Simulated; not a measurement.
## Field gradients at the nuclei of Sr2IN

```xyz
4
Lattice="2.0111 1.1611 7.7542 -2.0111 1.1611 7.7542 0.0000 -2.3222 7.7542" Properties=species:S:1:pos:R:3 pbc="T T T"
Sr    0.0000    0.0000    5.1941
Sr    0.0000    0.0000   18.0685
I     0.0000    0.0000    0.0000
N     0.0000    0.0000   11.6313
```

Atoms are numbered in the order listed.

Structure from Materials Project entry mp-569677 (possibly hypothetical), not relaxed further.

Methods: DFT, PBEsol, all-electron PAW with datasets made for the crystal, scalar-relativistic; DFT, PBEsol, PAW with the program's default frozen-core files, scalar-relativistic.

For the crystal-made all-electron datasets (AE datasets): a Γ-centred 9×9×9 k mesh, Fermi–Dirac smearing of 0.02 eV, cutoff 240 eV (chosen by the program for this cell), no spin polarisation. PAW takes a cutoff of 420 eV at this cell (files made with PBE, cores remade for this functional). The runs share mesh, smearing and spin set-up.

No spin–orbit coupling: at heavy atoms the gradients can be off by tens of per cent for that reason.

Vzz is the principal value of largest size of the traceless field-gradient tensor, in 10²¹ V/m², and η = (Vxx − Vyy)/Vzz with |Vzz| ≥ |Vyy| ≥ |Vxx|.

```tsv
site	site symmetry	Vzz (η), AE datasets	Vzz (η), PAW
Sr1	3m	3.53 (η = 0.00)	3.57 (η = 0.00)
I3	-3m	18.18 (η = 0.00)	18.10 (η = 0.00)
N4	-3m	0.76 (η = 0.00)	0.76 (η = 0.00)
```

Taking Q(I-127) = -0.696 b, what quadrupole coupling constant follows at I3 from AE datasets?

Cq = eQVzz/h = 24.180 MHz × -0.696 × (18.18) = -306 MHz.

Taking Q(N-14) = 0.0204 b, what quadrupole coupling constant follows at N4 from AE datasets?

Cq = eQVzz/h = 24.180 MHz × 0.0204 × (0.76) = 0.375 MHz.

Of two timed runs behind this (inputs of 4 atoms), the shorter needed 31 s of wall time and the longer 34 s, on one thread (processor not recorded). The program was a development build.
